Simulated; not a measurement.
## K2Se: equation of state with PBE

K2Se:

```xyz
3
Lattice="0.0000 3.8380 3.8380 3.8380 0.0000 3.8380 3.8380 3.8380 0.0000" Properties=species:S:1:pos:R:3 pbc="T T T"
Se    0.0000    0.0000    0.0000
K     5.7570    5.7570    5.7570
K     1.9190    1.9190    1.9190
```

```yaml
Program: an electronic-structure code
Task: equation of state
Functional: PBE
Potentials_or_basis: all-electron LAPW, scalar-relativistic
Basis_error_allowed: 0.001 eV/atom
k_mesh: 6 × 6 × 6
Occupations: fermi-dirac, width 0.05 eV
Spin: no spin polarisation
```

```
Equilibrium volume                      : 38.74 Å³/atom
Bulk modulus                            : 15.9 GPa
Pressure derivative of the bulk modulus : 4.3
```

Energy against volume, from the lowest point:
```csv
volume (Å³/atom),energy (meV/atom)
35.428,16.31
36.182,9.32
36.936,4.41
37.690,1.37
38.444,0.00
39.197,0.15
39.951,1.67
```

All runs of the series together: 15 s on 2 threads of Arm Neoverse V2, with other jobs on the host.

PBE usually gives volumes a little too large and moduli too small. Zero-point motion and thermal expansion aren't in these numbers.
